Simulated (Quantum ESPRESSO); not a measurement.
Runs of Quantum ESPRESSO 7.5 on NbIn2S2. The cell holds a slab with vacuum, 5 atoms: a = 3.339 Å, b = 3.339 Å, c = 23.746 Å, α = 90.00°, β = 90.00°, γ = 120.00°. 

```csv
k mesh,mesh quality,gap on the mesh (eV),largest force (eV/Å),work function (eV)
6 × 6 × 1,coarse,none,0.21,(a)
9 × 9 × 1,not flagged,none,0.17,3.52
11 × 11 × 1,not flagged,none,0.17,3.53
7 × 7 × 1,coarse,none,0.20,(b)
```

Alike in all rows: task work function; level PBE; potentials or basis PseudoDojo 0.4.1 SR PBE standard; no spin polarisation; cell as given; cutoff (eV) 1116; smearing fermi-dirac 0.05 eV.

Q: Fill in the values left out.

A: (a) 3.42; (b) 3.44.

Caveats: some runs use coarse meshes.

A k mesh can miss the band edges, and the runs leave out spin-orbit coupling on In, Nb.

A gap of «none» marks a metal or a gap under the smearing width.

Timing: 4 timed runs behind this took 96 s to 2.9 min of wall time each, on 2 MPI ranks of Arm Neoverse V2. The hosts were shared with other jobs, which can slow a run.
